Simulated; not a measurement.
# SrGaSiH: strain and displacement

```yaml
crystal:
  lattice:
    - [4.18810, 0.00000, 0.00000]
    - [-2.09405, 3.62700, 0.00000]
    - [0.00000, 0.00000, 5.00250]
  atoms:
    - { symbol: Sr, position: [0.00000, 0.00000, 0.00000] }
    - { symbol: Ga, position: [0.66667, 0.33333, 0.54940] }
    - { symbol: Si, position: [0.33333, 0.66667, 0.44440] }
    - { symbol: H, position: [0.66667, 0.33333, 0.90310] }
```

Atoms are numbered in the order listed.

The cell is COD entry 4124020, as deposited and not checked against the literature; nothing was relaxed.

Method: DFT, PBEsol, all-electron LAPW, scalar-relativistic.

Numerical set-up: a Γ-centred 7×7×5 k mesh, Fermi–Dirac smearing of 0.02 eV, basis error target 0.5 meV/atom, no spin polarisation.

The unchanged cell is at -2.37 GPa.

Semilocal functionals give too small gaps.

x, y and z are the Cartesian axes of the cell as listed; fractional coordinates follow a strain, and an engineering shear is twice the off-diagonal strain component.

(1) With this change (equal xy, yz and zx engineering shear strains of -2 %), what becomes of the energy and stress and forces and gap?

With equal xy, yz and zx engineering shear strains of -1 %: energy change under 1 meV/atom; stress change (xx, yy, zz, yz, xz, xy) -0.15, 0.17, 0.01, 0.40, 0.23, 0.42 GPa, compression positive; change of the force on Si3 (0.005, -0.030, 0.000) eV/Å; gap on the k mesh 0.66 → 0.61 eV.

With equal xy, yz and zx engineering shear strains of +1 %: energy change under 1 meV/atom; stress change (xx, yy, zz, yz, xz, xy) 0.17, -0.15, 0.01, -0.39, -0.24, -0.42 GPa, compression positive; change of the force on Si3 (-0.007, 0.030, 0.000) eV/Å; gap on the k mesh 0.66 → 0.62 eV.

With equal xy, yz and zx engineering shear strains of +2 %: energy change +2 meV/atom; stress change (xx, yy, zz, yz, xz, xy) 0.34, -0.27, 0.05, -0.78, -0.47, -0.84 GPa, compression positive; change of the force on Si3 (-0.015, 0.061, 0.001) eV/Å; gap on the k mesh 0.66 → 0.56 eV.

Results:

(1) Energy change +2 meV/atom; stress change (xx, yy, zz, yz, xz, xy) -0.30, 0.37, 0.05, 0.80, 0.47, 0.83 GPa, compression positive; change of the force on Si3 (0.010, -0.058, 0.001) eV/Å; gap on the k mesh 0.66 → 0.51 eV.

Timing: 5 timed runs behind this (inputs of 4 atoms) took 2.2 to 5.5 min of wall time each (median 5.2 min), on one thread of AMD EPYC 7R43 (Zen 3). Launch command: `dft run input.yaml --threads 1 --pin off --max-ram 4096MiB --backend cpu --events-out ev --progress --plain --runs-dir out`. The hosts were shared, so the times are rough. The program was a development build.
